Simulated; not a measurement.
# ZnSi$_{31}$: course of a relaxation

Level of theory: DFT PBE, scalar-relativistic, plane waves, PAW. (420 eV cutoff, 2×2×2 k-mesh, shifted by half a step, Gaussian smearing of 0.01 eV, collinear spin)

What was changed: Zn on a Si site (Wyckoff letter a), charge -1, atoms relaxed at the host's cell.

In a supercell of 32 atoms the defect feels its periodic images, and the cell reads as a metal on the mesh, so a level in the gap can't be told from a carrier in the bands.

Command:

```bash
dft run input.yaml --threads 4 --pin off --max-ram 8192MiB --backend cpu --events-out ev --progress --plain --runs-dir out
```

Input:

```yaml
crystal:
  lattice:
    - [5.4700937543, 5.4700937543, -5.4700937543]
    - [-5.4700937543, 5.4700937543, 5.4700937543]
    - [5.4700937543, -5.4700937543, 5.4700937543]
  atoms:
    - { symbol: Zn, position: [0.5000286582, 0.7498985023, 1.0044690733], spin: 0.2 }
    - { symbol: Si, position: [0.2480334477, 0.7496371486, 0.253187207] }
    - { symbol: Si, position: [0.0001742719, 0.7496322263, 0.5004371996] }
    - { symbol: Si, position: [0.5012096299, 1.0004426421, 0.7518642241] }
    - { symbol: Si, position: [0.7528907946, 0.7496171635, 0.7482805129] }
    - { symbol: Si, position: [0.2515995921, 1.0004456537, 1.001474318] }
    - { symbol: Si, position: [-0.0005106476, -0.0007347767, 0.2489985637] }
    - { symbol: Si, position: [0.5001685434, 0.249610605, 0.5004131526] }
    - { symbol: Si, position: [0.7486925881, -0.0007725489, 0.4997647522] }
    - { symbol: Si, position: [0.247387381, 0.2447551409, 0.7476365218] }
    - { symbol: Si, position: [0.0001792105, 0.2496403082, 0.0004322946] }
    - { symbol: Si, position: [0.4990880803, 0.4999965472, 0.2501653092] }
    - { symbol: Si, position: [0.7522321344, 0.2545120799, 0.2525033856] }
    - { symbol: Si, position: [0.2504305791, 0.4988482582, 0.5011058556] }
    - { symbol: Si, position: [0.0007893549, 0.4988669217, 0.7507123365] }
    - { symbol: Si, position: [0.7498831477, 0.5000215561, -0.0006340532] }
    - { symbol: Si, position: [0.2461015998, 0.4911016137, 0.7479311336], spin: 0.2 }
    - { symbol: Si, position: [0.0005585652, 0.4994189506, 0.0008416154] }
    - { symbol: Si, position: [0.7503616016, 0.5028888267, 0.2506363282] }
    - { symbol: Si, position: [0.2499685898, 0.7496348633, 0.5034562057] }
    - { symbol: Si, position: [0.5005433131, 0.4993851822, 0.5008233657] }
    - { symbol: Si, position: [0.0031827597, 0.7496541005, 0.750236054] }
    - { symbol: Si, position: [0.7523156182, 0.7483443357, -0.0090056252], spin: 0.2 }
    - { symbol: Si, position: [0.2507594656, -0.0001620819, 0.2510169823] }
    - { symbol: Si, position: [0.4997176183, 0.749372443, 0.259555105], spin: 0.2 }
    - { symbol: Si, position: [-0.0028965293, -0.0036181072, 0.4973916033] }
    - { symbol: Si, position: [0.7507680753, -0.0001518555, 0.7510578899] }
    - { symbol: Si, position: [0.2495467528, 0.249640788, -8.355e-07] }
    - { symbol: Si, position: [0.5040672551, 0.0058826648, 0.003202706], spin: 0.2 }
    - { symbol: Si, position: [-0.0002773398, 0.249637525, 0.2498060393] }
    - { symbol: Si, position: [0.7495537441, 0.2496116179, 0.4999897589] }
    - { symbol: Si, position: [0.4997522854, 0.2496417554, 0.7497950327] }
  host:
    lattice:
      - [0.0, 2.7350468771, 2.7350468771]
      - [2.7350468771, 0.0, 2.7350468771]
      - [2.7350468771, 2.7350468771, 0.0]
    atoms:
      - { symbol: Si, position: [0.75, 0.75, 0.75] }
      - { symbol: Si, position: [0.5, 0.5, 0.5] }
total_charge: -1
basis:
  ecutwfc: 420
  xc_grid: 2
kpoints:
  mp_grid: { grid: [2, 2, 2], shift: [0.5, 0.5, 0.5] }
hamiltonian:
  xc: pbe
scf:
  occupations: { method: gaussian, width: 0.01 }
output:
  forces: true
  stress: false
  eigenvalues: true
  populations: true
  charged_corrections:
    defect_position: [0.5, 0.75, 1.0]
    epsilon: [[12.9823, 0.0, 0.0], [0.0, 12.9823, 0.0], [0.0, 0.0, 12.9823]]
  write_density: true
  write_potential: true
  elf: true
  volumetric_format: npy
magnetization:
  spin_polarized: true
relax:
  adjacent_minimum: "off"
  f_tol: 0.025
  max_steps: 45
```

F is the free energy.

Steps:

```csv
step,F − F(1) (eV),largest force component (eV/Å)
1,0.0000,0.569
2,-0.0703,0.153
3,-0.0756,0.025
4,-0.0760,0.010
5,-0.0760,0.004
6,-0.0761,0.003
7,-0.0761,0.008
8,-0.0718,0.127
9,-0.0761,0.009
10,-0.0761,0.009
11,-0.0759,0.048
12,-0.0762,0.009
13,-0.0762,0.005
14,-0.0620,0.245
15,-0.0763,0.005
16,-0.0756,0.062
17,-0.0763,0.005
18,-0.0758,0.049
19,-0.0763,0.005
20,-0.0760,0.031
21,-0.0763,0.004
22,-0.0762,0.023
```

Relaxed structure:

```
CELL_PARAMETERS angstrom
5.47009 5.47009 -5.47009
-5.47009 5.47009 5.47009
5.47009 -5.47009 5.47009
ATOMIC_POSITIONS crystal
Zn 0.49793 0.74961 0.00049
Si 0.25228 0.74960 0.25275
Si 0.00017 0.74952 0.50059
Si 0.50011 0.00191 0.75198
Si 0.75138 0.74943 0.75175
Si 0.25194 0.00205 0.00053
Si 0.00036 0.99834 0.24947
Si 0.50009 0.24946 0.50047
Si 0.74896 0.99829 0.50194
Si 0.24787 0.24865 0.74811
Si 0.00012 0.24956 0.00054
Si 0.50027 0.50098 0.25297
Si 0.74864 0.25041 0.24908
Si 0.24753 0.49685 0.49916
Si 0.99996 0.49733 0.74825
Si 0.75176 0.50041 0.00056
Si 0.24976 0.49790 0.74857
Si 0.00179 0.49956 0.00052
Si 0.75053 0.50097 0.25124
Si 0.25010 0.74948 0.50173
Si 0.49976 0.49880 0.50131
Si 0.00153 0.74957 0.75064
Si 0.75207 0.74916 0.00073
Si 0.25148 0.99948 0.25044
Si 0.50190 0.74983 0.25262
Si 0.99904 0.99807 0.49983
Si 0.75049 0.00020 0.75225
Si 0.25002 0.25098 0.00051
Si 0.50098 0.00120 0.00050
Si 0.99879 0.24851 0.24883
Si 0.74885 0.24831 0.49935
Si 0.49985 0.25031 0.74984
```

The run converged. It took 15 min on 4 threads of Intel(R) Xeon(R) Processor @ 2.10GHz (Emerald Rapids), with other jobs on the host, peak memory 1.8 GiB.